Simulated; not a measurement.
Crystal: YbAs.

```
CELL_PARAMETERS angstrom
0.00000 2.84900 2.84900
2.84900 0.00000 2.84900
2.84900 2.84900 0.00000
ATOMIC_POSITIONS crystal
Yb 0.00000 0.00000 0.00000
As 0.50000 0.50000 0.50000
```

- Program: an electronic-structure code
- Task: relaxation of cell and atoms
- Functional: BLYP
- Potentials or basis: built-in PAW
- Cutoff: 420 eV (not typed: the program's choice for these potentials)
- k mesh: 8 × 8 × 8
- Occupations: fermi-dirac, width 0.05 eV
- Spin: collinear spin, ferromagnetic start
- Starting moments: [1.0, 0.0] μB

At the start: volume 23.12 Å³/atom.

Question: Where does the relaxation end?

Answer: It ends after 5 steps and the volume is 25.98 Å³/atom (+12.3 %); space group Fm-3m (No. 225, to 0.05 Å); moment 0.00 μB per cell.

Step by step:
| step | energy change (eV) | largest force (eV/Å) | volume (Å³) |
| --- | --- | --- | --- |
| 1 | 0.0000 | 0.0000 | 46.25 |
| 2 | -0.1167 | 0.0000 | 53.35 |
| 3 | -0.1223 | 0.0000 | 52.20 |
| 4 | -0.1225 | 0.0000 | 51.95 |
| 5 | -0.1238 | 0.0000 | 51.95 |

Final structure:
```
Yb As
1.0
     0.00000    2.96163    2.96163
     2.96163    0.00000    2.96163
     2.96163    2.96163    0.00000
Yb As
1 1
Direct
  0.00000 0.00000 0.00000
  0.50000 0.50000 0.50000
```

Caveat: the plane-wave basis is chosen anew once the cell has moved, so the energies of steps on either side of that aren't comparable; the volume moved by +12 % from the deposited cell, more than functionals usually miss; without U or exact exchange the f levels are misplaced, which can close gaps and shift moments and volumes; the PAW data sets come from PBE, with cores solved anew for the run's functional, which leaves a small shift of forces and pressure; the starting moments weren't kept.

The BLYP cell relaxation behind this (2 atoms in its input) took 15 s of wall time on 2 threads of Arm Neoverse V1, with a peak memory of 0.38 GiB. The command was `dft run input.yaml --threads 2 --pin off --max-ram 5632MiB --backend cpu --events-out ev --progress --plain --runs-dir out`. The host was shared, and the program was a development build.
